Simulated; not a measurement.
## Point defect: Cd on a Ga site in GaP

Computed with an electronic-structure code, DFT PBE, scalar-relativistic, plane waves, PAW. Settings: 420 eV cutoff, 1×1×1 k-mesh, Gaussian smearing of 0.01 eV, collinear spin in charge 0 alone.

Host crystal, relaxed:

```xyz
2
Lattice="0.0000 2.7526 2.7526 2.7526 0.0000 2.7526 2.7526 2.7526 0.0000" Properties=species:S:1:pos:R:3 pbc="T T T"
Ga    0.0000    0.0000    0.0000
P     4.1288    4.1288    4.1288
```

Supercell of 32 atoms, rows in host cell vectors: 1 -3 1; 1 1 -3; 1 1 1. Atoms relax at the host's cell from a start displaced at random by 0.06 Å near the defect, so other minima may exist. The cell is small, so energies carry finite-size errors of tenths of an eV. The zone centre alone is far too coarse a mesh for this cell, so the numbers show that error and aren't the defect's converged properties. The host's Kohn–Sham gap is 1.58 eV.

Defect: Cd on a Ga site, charge -1.

Command:

```bash
dft run input.yaml --threads 4 --pin off --max-ram 8192MiB --backend cpu --events-out ev --progress --plain --runs-dir out
```

The input:

```yaml
crystal:
  lattice:
    - [-5.5051169765, 5.5051169765, -5.5051169765]
    - [-5.5051169765, -5.5051169765, 5.5051169765]
    - [5.5051169765, 5.5051169765, 5.5051169765]
  atoms:
    - { symbol: Cd, position: [0.7455537664, 0.7490653583, 0.4995520586] }
    - { symbol: Ga, position: [0.4957240053, -0.0006144115, 0.4998551639] }
    - { symbol: Ga, position: [0.4947034945, 0.7510208762, 0.7485284394] }
    - { symbol: Ga, position: [0.2500702689, 0.2502067088, 0.4995514376] }
    - { symbol: Ga, position: [0.2520801413, 0.0051682668, 0.7540523784] }
    - { symbol: Ga, position: [0.2484011872, 0.7493773116, -0.0012948768] }
    - { symbol: Ga, position: [-0.0002129181, 0.4974477463, 0.4995520446] }
    - { symbol: Ga, position: [0.0027386256, 0.2528905993, 0.7533967928] }
    - { symbol: Ga, position: [0.0036821615, 0.0054868198, 0.0030177977] }
    - { symbol: Ga, position: [-0.0020038673, 0.7506440795, 0.2449251216] }
    - { symbol: Ga, position: [0.7491918297, 0.4979405536, 0.7501002546] }
    - { symbol: Ga, position: [0.7492348539, 0.2503211093, 0.0004791299] }
    - { symbol: Ga, position: [0.7492173412, -0.0007060978, 0.2466375504] }
    - { symbol: Ga, position: [0.5003622821, 0.5018196092, -0.003843205] }
    - { symbol: Ga, position: [0.4986310821, 0.2468543794, 0.2489865214] }
    - { symbol: Ga, position: [0.2463717483, 0.5023692983, 0.2512803209] }
    - { symbol: P, position: [0.0060792377, 0.0068566205, 0.7622603824] }
    - { symbol: P, position: [0.7492359994, 0.2458979824, 0.7499275842] }
    - { symbol: P, position: [0.749179723, -0.0013723049, -0.0026082297] }
    - { symbol: P, position: [0.4984158994, 0.4990578657, 0.746057129] }
    - { symbol: P, position: [0.5024794858, 0.2521627669, 0.0021508399] }
    - { symbol: P, position: [0.498822006, -0.0047697507, 0.249442323] }
    - { symbol: P, position: [0.2463930642, 0.7496595703, 0.7502384567] }
    - { symbol: P, position: [0.2519181939, 0.5012253778, 0.0023668698] }
    - { symbol: P, position: [0.2520095321, 0.2524547913, 0.2530354484] }
    - { symbol: P, position: [0.2464599278, -0.001543702, 0.4995735389] }
    - { symbol: P, position: [-3.5101e-06, 0.7497977619, -0.0031989212] }
    - { symbol: P, position: [-0.0040790544, 0.4989156432, 0.2488586925] }
    - { symbol: P, position: [-0.0003728991, 0.245613302, 0.499856403] }
    - { symbol: P, position: [0.7473012302, 0.7472466869, 0.2355828951] }
    - { symbol: P, position: [0.7532422262, 0.4810931893, 0.4980502064] }
    - { symbol: P, position: [0.4865379244, 0.7469493199, 0.4984268394] }
  host:
    lattice:
      - [0.0, 2.7525584882, 2.7525584882]
      - [2.7525584882, 0.0, 2.7525584882]
      - [2.7525584882, 2.7525584882, 0.0]
    atoms:
      - { symbol: Ga, position: [0.0, 0.0, 0.0] }
      - { symbol: P, position: [0.75, 0.75, 0.75] }
total_charge: -1
basis:
  ecutwfc: 420
  xc_grid: 2
kpoints:
  mp_grid: { grid: [1, 1, 1], shift: [0.0, 0.0, 0.0] }
hamiltonian:
  xc: pbe
scf:
  occupations: { method: gaussian, width: 0.01 }
output:
  forces: true
  stress: false
  eigenvalues: true
  charged_corrections:
    defect_position: [0.75, 0.75, 0.5]
    epsilon: [[12.8536, 0.0, 0.0], [0.0, 12.8536, 0.0], [0.0, 0.0, 12.8536]]
relax:
  adjacent_minimum: "off"
  f_tol: 0.025
  max_steps: 45
```

From the output:

```
Warning: RAYON_NUM_THREADS=4 ignored (pool sized by the plan → 4); use --threads N
Crystal: 32 atoms, lattice volume = 667.359 Å³
Basis set: ecut = 420 eV, 13067 PW (Γ), exchange–correlation on 128×128×128 points (8 copies of the dense FFT grid, shifted against one another)
Bands: 180, of which v1, the nominal top of the filled ones, is band 148 counted from 1 (147 counted from 0)
Symmetry: 1 space group operations
Space group: P1 (ITA 1), of the structure as read, at distance tolerance 8.7e-5 Å
k-points: 1
relax step   1: F+E_penalty+E_count = -77092.29100279 eV  Δ(F+E_penalty+E_count) = +0.000e0 eV  max|allowed force component| = 7.379e-1 eV/Å  Δτ_max = 0.0000 Å
relax step   2: F+E_penalty+E_count = -77092.37136513 eV  Δ(F+E_penalty+E_count) = -8.036e-2 eV  max|allowed force component| = 1.532e-1 eV/Å  Δτ_max = 0.0556 Å
relax step   3: F+E_penalty+E_count = -77092.38300334 eV  Δ(F+E_penalty+E_count) = -1.164e-2 eV  max|allowed force component| = 4.992e-3 eV/Å  Δτ_max = 0.0165 Å
relax step   4: F+E_penalty+E_count = -77092.38300347 eV  Δ(F+E_penalty+E_count) = -1.218e-7 eV  max|allowed force component| = 5.013e-3 eV/Å  Δτ_max = 0.0000 Å
SCF converged after 3 iterations
Free energy (F): -77092.383003 eV
E sigma→0 (E₀):  -77092.383003 eV
Fermi energy:    7.837860 eV
```

The relaxation gained 0.09 eV in 4 steps. The run took 10 s on 4 threads of Arm Neoverse V2 (shared host), peak memory 0.76 GiB.